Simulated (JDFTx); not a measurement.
ScS under changes of volume

One of the cells (17.233 Å³/atom); the others are scaled copies at fixed shape and fractional positions:

```
Sc S
1.0
     0.00000    2.58300    2.58300
     2.58300    0.00000    2.58300
     2.58300    2.58300    0.00000
Sc S
1 1
Direct
  0.50000 0.50000 0.50000
  0.00000 0.00000 0.00000
```

* Program: JDFTx 1.7.0 (patched build)
* Functional: PBEsol
* Potentials or basis: PseudoDojo-SR-PBEsol-0.4.1-standard
* Cutoff: 1061 eV
* Density cutoff: 8490 eV
* k mesh: 9 × 9 × 9
* Occupations: fermi-dirac, width 0.05 eV
* Spin: no spin polarisation

```csv
volume (Å³/atom),energy over the lowest point (meV/atom),pressure (GPa)
16.199,14.75,6.1
16.544,4.58,3.4
16.889,0.00,0.9
17.233,0.43,-1.3
17.578,?,?
17.923,14.36,-5.1
18.267,26.99,-6.7
```

Q: What does the run at 17.578 Å³/atom give?

A: Energy over the lowest point 5.37 meV/atom; pressure -3.3 GPa.

Worked out: A Birch-Murnaghan fit of order 3 (a polynomial in V^(-2/3)) to the other rows has its minimum at 17.03 Å³/atom with B0 = V·E''(V) = 110 GPa and B' = 4.2. It gives 5.36 meV/atom at 17.578 Å³/atom, against the run's 5.37, and -dE/dV = -3.3 GPa, against -3.3.

Energies are extrapolated to zero smearing.

Cost: 7 timed runs behind this (PBEsol equation of state; inputs of 2 atoms) took 74 to 80 s of wall time each (median 77 s), on one thread of Arm Neoverse V1. Launch command: `jdftx -c 1 -i ScS.in -o ScS.out`. The hosts were shared, so the times are rough.
